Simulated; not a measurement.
# K2PtCl4 (P4/mmm): one cell, many starting occupations (series 2)

Task: map the metastable states of K2PtCl4 (P4/mmm) by varying the start. Cell and atoms stay fixed.

Program: an electronic-structure code. Level of theory: DFT LDA without U, plane waves, PAW, no spin–orbit coupling unless a run says so. These are calculated values, not measurements.

### Step 1. The system as given

Symmetry: P4/mmm, No. 123, tetragonal system. Conventional cell: a = 7.024 Å, b = 7.024 Å, c = 4.147 Å, α = 90.00°, β = 90.00°, γ = 90.00°. K (site symmetry mmm) is surrounded by 8 Cl at 3.24 Å. Pt (site symmetry 4/mmm) is surrounded by 4 Cl at 2.31 Å. Cl (site symmetry m2m) is surrounded by 1 Pt at 2.31 Å and 4 K at 3.24 Å.

Coordinates:

```
CELL_PARAMETERS angstrom
7.02400 0.00000 0.00000
0.00000 7.02400 0.00000
0.00000 0.00000 4.14700
ATOMIC_POSITIONS crystal
K 0.00000 0.50000 0.50000
K 0.50000 0.00000 0.50000
Pt 0.00000 0.00000 0.00000
Cl 0.23230 0.23230 0.00000
Cl 0.76770 0.23230 0.00000
Cl 0.76770 0.76770 0.00000
Cl 0.23230 0.76770 0.00000
```

Magnetic order typed: ferromagnetic.

The runs: random orbitals: single harmonics, second filling; random orbitals: fully mixed, first filling; random orbitals: single harmonics, first filling; random orbitals: fully mixed, one electron more; random orbitals: drawn by pairs, first filling.

An earlier series on this cell reached its lowest free state from «from atoms, symmetry kept, no search», perhaps among other starts (it ended without moments).

### Step 2. Random orbitals: single harmonics, second filling

The input, input.yaml:

```yaml
crystal:
  lattice:
    - [7.02400022, 0.0, 0.0]
    - [0.0, 7.02400022, 0.0]
    - [0.0, 0.0, 4.14700013]
  atoms:
    - { symbol: K, position: [0.0, 0.5, 0.5] }
    - { symbol: K, position: [0.5, 0.0, 0.5] }
    - { symbol: Pt, position: [0.0, 0.0, 0.0], spin: 0.3 }
    - { symbol: Cl, position: [0.2323, 0.2323, 0.0] }
    - { symbol: Cl, position: [0.7677, 0.2323, 0.0] }
    - { symbol: Cl, position: [0.7677, 0.7677, 0.0] }
    - { symbol: Cl, position: [0.2323, 0.7677, 0.0] }
basis:
  ecutwfc: 420
  ecutrho_ratio: 4
kpoints:
  mp_grid: { grid: [3, 3, 5] }
hamiltonian:
  xc: lda
  hubbard:
    sites:
      - { site: 2, l: d, u_eff: 0.0, starting_ns: [{ spin: up, occupation_matrix: s2up }, { spin: down, occupation_matrix: s2down }] }
    occupation_matrices:
      s2up:
        matrix:
          - [0.02, 0.0, 0.0, 0.0, 0.0]
          - [0.0, 0.97, 0.0, 0.0, 0.0]
          - [0.0, 0.0, 0.97, 0.0, 0.0]
          - [0.0, 0.0, 0.0, 0.97, 0.0]
          - [0.0, 0.0, 0.0, 0.0, 0.97]
      s2down:
        matrix:
          - [0.97, 0.0, 0.0, 0.0, 0.0]
          - [0.0, 0.97, 0.0, 0.0, 0.0]
          - [0.0, 0.0, 0.02, 0.0, 0.0]
          - [0.0, 0.0, 0.0, 0.97, 0.0]
          - [0.0, 0.0, 0.0, 0.0, 0.97]
    ns_hold: until_converged
scf:
  occupations: { method: gaussian, width: 0.05 }
  lower_state_search: "off"
  max_iter: 150
output:
  forces: true
  stress: true
  eigenvalues: true
  populations: true
  hubbard: { sites: [{ site: 2, l: d }] }
magnetization:
  spin_polarized: true
```

The typed matrices put 0.97 on the chosen orbitals and 0.02 on the others, and are held until the SCF converges, then released.

The run is started by

```bash
$ dft run input.yaml --threads 4 --pin off --max-ram 6144MiB --backend cpu --events-out ev --progress --plain --runs-dir out
```

The log of the run (excerpt; [...] marks lines left out):

```text
Warning: crystal.symmetry: narrowed to the stabiliser of the occupation matrices — unitary ops 16 → 8; lowered by the specified shell (site 2, l: d); largest admitted image defect 4.4e-16, smallest excluded 9.5e-1 — at a splitting's scale: the group the occupation matrices' own texture admits
Warning: RAYON_NUM_THREADS=4 ignored (pool sized by the plan → 4); use --threads N
K: projections on atomic orbitals take those of the free atom [Ne] 3s2 3p6 4s1, of charge +0.00 (hamiltonian.pseudopotentials.projection_atoms); the dataset's partial waves leave at most 2.3e-7 of an orbital's norm unspanned inside its sphere
Pt: projections on atomic orbitals take those of the free atom [Kr 4d10 4f14] 5s2 5p6 5d9 6s1, of charge +0.00 (hamiltonian.pseudopotentials.projection_atoms); the dataset's partial waves leave at most 9.1e-5 of an orbital's norm unspanned inside its sphere
Cl: projections on atomic orbitals take those of the free atom [Ne] 3s2 3p5, of charge +0.00 (hamiltonian.pseudopotentials.projection_atoms); the dataset's partial waves leave at most 2.1e-7 of an orbital's norm unspanned inside its sphere
[...]
Pseudopotentials: kind: paw
[...]
WARN: the starting moments were not kept: the SCF closed with an absolute magnetisation of 1.0e-6 μB, where they sum to 0.3 μB in size (1 site). That is at most 0.1 of that sum. Measured as dr2_m measures the in/out step, that magnetisation stands 1.8e-13 eV from none, at or under the [...]
WARN: hamiltonian.hubbard: on 2 of 2 specified blocks the occupation matrix of this SCF's result fails the test of the specified filling. At site 2 ↑ (sites count from 0 in the list of atoms of the cell that this SCF solves) the least filled combination of the orbitals specified full has [...]
  P = ⅓ Tr σ = -2.4256 GPa (-24.256 kbar)
--- Band table (eV; the first three rows and the last of 24) ---
[...]
Occupation matrices written to <dir>
--- Löwdin populations: 7 sites ---
  site symbol       q [e]    m [muB]
     0      K      8.2599     0.0000
     1      K      8.2599     0.0000
     2     Pt     17.5692     0.0000
     3     Cl      7.4042    -0.0000
     4     Cl      7.4042    -0.0000
     5     Cl      7.4042    -0.0000
     6     Cl      7.4042    -0.0000
  spilling = 0.004597 (of n_electrons = 64.000000)
--- Occupation matrices: 1 shell (run DFT+U table (all-electron-ortho-atomic); ε = 2.00e-2, provisional) ---
  Pt2 d_5D: site group D4h (4/mmm)
  Pt2 d_5D up     Tr n = 4.4158  λ = 0.521 0.926 0.986 0.991 0.991  [xy 1.00 B2g(1.00) | z2 1.00 A1g(1.00) | 3× xz 0.33 Eg(0.67)]
  Pt2 d_5D dn     Tr n = 4.4158  λ = 0.521 0.926 0.986 0.991 0.991  [xy 1.00 B2g(1.00) | z2 1.00 A1g(1.00) | 3× xz 0.33 Eg(0.67)]
  specified occupation → Pt2 d_5D up: matrix, ‖Δ‖_F = 1.0122, Tr Δ = -0.5158, displaced = 0.7071, d_λ = 0.5039; orbital distance = 1.4142
  specified occupation → Pt2 d_5D dn: matrix, ‖Δ‖_F = 1.0713, Tr Δ = -0.5158, displaced = 0.7507, d_λ = 0.5039; orbital distance = 1.4142
  Tr n, λ and their labels are of the run-group-symmetrised matrices; stabiliser: 32 of 32 elements of G0×{1,Θ} (closed), max defect 4.6e-7 at τ = 4.2e-3
```

Run time: 12 s. Hardware: 4 threads of Arm Neoverse V1, shared host; peak memory 0.64 GiB.

End state: a gap on the mesh of 1.99 eV, pressure -2.4 GPa, no moment over 0.05 μB in any sphere, largest force component 0.24 eV/Å, 8 symmetry operations imposed. The program reports that the typed filling wasn't kept.

How the shells are filled (orbitals counted by the eigenvalues of the occupation matrices):

| shell | channel | electrons | over 0.8 | 0.2 to 0.8 | under 0.2 |
| --- | --- | --- | --- | --- | --- |
| Pt 5d (atom 3) | up | 4.42 | 4 | 1 | 0 |
| Pt 5d (atom 3) | down | 4.42 | 4 | 1 | 0 |

(Part 1 of 3 ends here.)
